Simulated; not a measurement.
## CoO (Fm-3m): one cell, several electronic states

All numbers are calculated (r²SCAN+U, U_eff = 4.0 eV (Dudarev form) on Co d, fully localised double counting, scalar-relativistic datasets, 500 eV, PAW set soft_2 (made for PBE), 8×8×8 mesh, Gaussian smearing of 0.05 eV) with a plane-wave PAW code.

```xyz
2
Lattice="0.0000 2.1315 2.1315 2.1315 0.0000 2.1315 2.1315 2.1315 0.0000" Properties=species:S:1:pos:R:3 pbc="T T T"
Co    0.0000    0.0000    0.0000
O     2.1315    2.1315    2.1315
```

The structure is that of a cell as deposited in COD, unrelaxed.

Cell and atoms stay fixed, and the cell was started in 11 ways, without spin–orbit coupling. The starts were built for 7 d electrons on Co, a formal count that the converged states needn't keep. Starting moments of the plain starts: Co1 3.00 μB (atoms counted from 1).

Energies count from the lowest free state found; constrained states (a lock kept on the moments, or spin off) can lie above or below free ones. A natural orbital (eigenvector of a shell's occupation matrix) is counted as filled above 0.75 (0.9 in a metal) and as partly filled from 0.35 up to that; ↑ and ↓ are the spin channels.

```tsv
state	reached from	ΔE (meV/atom)	gap (eV)	P (GPa)	cell spin moment (μB)	site spin moments (μB)	shell filling	Hubbard energy (eV/cell)	flags
1	from atoms, default search; random orbitals: random mixtures, one electron more (draw 7); random orbitals: random mixtures, high spin (draw 5); 1 more	0.0	2.07	3.9	3.00	Co 2.67; O 0.18	Co 5↑ 2↓, 7.22 e	0.48	–
2	natural orbitals of the symmetric run, filled by rank	90.7	1.12	3.5	3.00	Co 2.65; O 0.19	Co 5↑ 2↓, 7.23 e	0.48	–
3	random orbitals: single harmonics, high spin (draw 6); random orbitals: pairs of harmonics, high spin (draw 3)	439.1	0.21	19.4	3.00	Co 2.67; O 0.13	Co 5↑ 2↓, 7.16 e	0.37	–
4	random orbitals: single harmonics, lower spin (4+3 electrons) (draw 4); random orbitals: pairs of harmonics, lower spin (4+3 electrons) (draw 8)	564.6	0.62	2.7	1.00	Co 0.95	Co 4↑ 3↓, 7.28 e	0.56	–
5	from atoms, symmetry kept, no search	698.8	metal	-3.7	3.00	Co 2.64; O 0.26	Co 5↑ 0↓(+3 partly), 7.30 e	1.63	–
6	random orbitals: single harmonics, high spin (draw 1)	942.8	0.16	35.4	3.00	Co 2.68; O 0.08	Co 5↑ 2↓, 7.09 e	0.26	–
```

The lowest free state (state 1) has 7 d electrons in filled orbitals, 3 of them unpaired, the high-spin filling, a gap of 2.07 eV and a whole-number cell moment of 3 μB, as a collinear insulator must have. Its natural occupations are Co1 spin up: 1.00 1.00 1.00 1.00 1.00; Co1 spin down: 0.04 0.10 0.10 0.99 0.99. Since all bands are wholly filled or empty, the fractional occupations (0.10) come from mixing of the shell with the neighbours' orbitals (covalency), not from partly filled bands. The Hubbard potential on a natural orbital is U(½ − λ), so on Co1 an orbital at λ = 0.99 is pushed 3.6 eV below one at λ = 0.10 of the same spin (U × 0.89). The gap is 2.07 eV; it is smaller, since bands have width and a band edge can belong to other orbitals than these. The crystal field splits d orbitals too, which this count leaves out.

State 2 lies 90.7 meV/atom higher, or 0.18 eV per cell. It has 7 d electrons in filled orbitals, 3 of them unpaired, the high-spin filling, a gap of 1.12 eV and a whole-number cell moment of 3 μB, as a collinear insulator must have; natural occupations Co1 spin up: 1.00 1.00 1.00 1.00 1.00; Co1 spin down: 0.04 0.09 0.13 1.00 1.00. Both fill the same number of orbitals in each spin, so they differ in which orbitals are filled. With J = 0 the Hubbard energy is (U/2) Σ λ(1 − λ), a penalty on fractional natural occupations. The sums Σ λ(1 − λ) over the cell's shells are 0.24 for state 1 and 0.24 for state 2, which at U/2 = 2.00 eV give 0.48 and 0.48 eV per cell. The two differ by 0.00 eV, within U times the program's tolerance on the occupations (0.004), so the Hubbard term itself makes little of the difference of 0.18 eV per cell, though U shapes both states.

State 4 lies 564.6 meV/atom higher, or 1.13 eV per cell. It has 7 filled d spin orbitals, 1 more of one spin than of the other, a gap of 0.62 eV and a whole-number cell moment of 1 μB, as a collinear insulator must have; natural occupations Co1 spin up: 0.17 0.99 1.00 1.00 1.00; Co1 spin down: 0.03 0.10 1.00 1.00 1.00. On Co1, N↑ − N↓ is 1.04 in size in state 4 against 2.76 in state 1: with fewer parallel spins, state 4 lacks part of the exchange energy behind Hund's first rule. Its Hubbard energy is 0.56 eV per cell, against 0.48 eV in state 1. Of the difference of 1.13 eV per cell, the Hubbard term gives 0.08 eV and all other terms 1.05 eV, so the Hubbard term itself makes little of it, though U shapes both states.

The run from atoms that was held to its symmetry (48 operations, no search for lower states) ended 698.8 meV/atom above the lowest state, which was reached only by runs with 12 or fewer. The lowest state breaks the full symmetry: on Co1, 3 orbitals that the symmetry makes equivalent hold 0.70 electrons each in one spin of the symmetric run, while the lowest state puts 0.95, 0.95, 0.04 there.

With one Co ion in the cell, Co moments can't oppose each other.

In the lowest free state the fixed cell carries a pressure of 3.9 GPa (the cell is smaller than this level of theory would relax to); relaxing would change energies and could change the order of close states.

The lowest state found needn't be the ground state of this level of theory. For metallic states the mesh is coarse, so energy differences carry some meV/atom. U is one value of a scan, not fitted to this compound, so the states needn't resemble the real material's. Gaps are Kohn–Sham gaps over the k-mesh alone and may be smaller between its points.

Cost: 11 timed runs behind this (inputs of 2 atoms) took 3.5 s to 1.9 min of wall time each (median 30 s), on 2 threads of Arm Neoverse V2. Launch command: `dft run input.yaml --threads 2 --pin off --max-ram 3072MiB --backend cpu --events-out ev --progress --plain --runs-dir out`. The hosts were shared with other jobs. The program was a development build.
